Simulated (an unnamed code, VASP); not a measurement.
# CsH in VASP and in the unnamed code

```
Cs H
1.0
     3.72468    0.00000    0.00000
     0.00000    3.72468    0.00000
     0.00000    0.00000    3.72468
Cs H
1 1
Direct
  0.00000 0.00000 0.00000
  0.50000 0.50000 0.50000
```

The cell comes from a database or a generator and needn't be the stable form of this composition.

Alike in both runs: functional PBEsol; k mesh 8 × 8 × 8; occupations gaussian, width 0.02 eV; no spin polarisation.

The unnamed code relaxed the structure, and its values are those at the end. VASP's run is a single point on that final structure, the one shown.

```csv
,VASP,unnamed code
version,VASP 6.6.1,unnamed code
potentials or method,"VASP PAW PBE potentials, release 64 (Cs_sv, H)","scalar-relativistic, plane waves, PAW"
plane-wave cutoff (eV),520,420
valence electrons in the cell,10,10
```

VASP gave:

| Property | Result |
| --- | --- |
| gap on the k mesh at the Fermi level (eV) | 2.49 |
| least direct gap on the mesh (eV) | 2.49 |
| pressure (GPa) | 0.1 |

Which values does the unnamed code return?

gap on the k mesh at the Fermi level (eV): 2.54; least direct gap on the mesh (eV): 2.54; pressure (GPa): 0.0.

With one functional, cell and mesh, what is left measures potentials, basis and numerics.

Caveats: the PAW data sets were made with another functional, which shifts forces and pressure a little (VASP); spin-orbit coupling is left out, which moves the levels of the heavy elements. As with any semilocal functional, this PBEsol gap is likely too small. A k mesh can miss the band edges.

Run times:

|  | VASP | unnamed code |
| --- | --- | --- |
| wall time | not given | 4.9 s |
| run on | 1 core | 1 thread |
| processor | Intel Xeon 6975P-C (Granite Rapids) | not recorded |
| launch command | `mpirun -np 1 vasp_std > vasp.out` | `dft run input.yaml --threads 1 --pin off --max-ram 1331MiB --backend cpu --events-out ev --progress --plain --runs-dir out` |

Each time is that of a single run on a shared host, so it is rough. The unnamed code's time covers its whole relaxation, of 5 steps. The unnamed code was a development build. These times show the scale of the cost.
